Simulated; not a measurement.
Runs of the program on Al2O3. Symmetry: C2/c, No. 15, monoclinic system. The conventional cell has a = 8.867 Å, b = 5.740 Å, c = 5.146 Å, α = 90.00°, β = 115.17°, γ = 90.00°. Around Al (site symmetry 1) lie 5 O at 1.78 to 2.02 Å. Around O (site symmetry 1) lie 3 Al at 1.78 to 1.89 Å. O (site symmetry 2) is surrounded by 4 Al at 1.88 to 2.02 Å. The cell comes from a database or a generator and needn't be the stable form of this composition.

```tsv
task	level	cell	k mesh	cutoff (eV)	gap on the mesh (eV)	pressure (GPa)	relaxed volume (Å³/atom)	largest force (eV/Å)
relaxation of cell and atoms	RPBE	relaxed	6 × 6 × 6	420	(b)	0.0	12.27	-
single point	PBE	as given	6 × 6 × 6	350	4.59	0.4	-	0.05
single point	PBE	as given	4 × 4 × 4	420	(a)	0.7	-	0.05
relaxation of cell and atoms	r2SCAN+D3(BJ)	relaxed	6 × 6 × 6	500	5.49	0.0	11.42	-
```

Alike in all rows: potentials or basis built-in PAW; no spin polarisation; smearing fermi-dirac 0.05 eV.

Problem. Fill in the values left out.

Solution. (a) 4.60; (b) 4.63.

Caveats: the plane-wave basis is chosen anew once the cell has moved, so the energies of steps on either side of that aren't comparable (some runs); the PAW data sets come from PBE, with cores solved anew for the run's functional, which leaves a small shift of forces and pressure (some runs); the pressure holds a Pulay correction of +6.0 GPa for the finite cutoff (some runs); the cutoff lies under the one recommended for these potentials (some runs); the dispersion damping was fitted for another functional or another form of the correction (some runs).

A k mesh can miss the band edges.

Wall-clock times with 10 atoms in the input: PBE single point (2 runs), 1.2 to 2.6 s each; RPBE cell relaxation, 42 s; r2SCAN+D3(BJ) cell relaxation, 67 s. They ran on 4 threads of Arm Neoverse V2. Launch command: `dft run input.yaml --threads 4 --pin off --max-ram 11264MiB --backend cpu --events-out ev --progress --plain --runs-dir out`. This isn't a like-for-like benchmark. The hosts were shared, so the times are rough. The program was a development build.
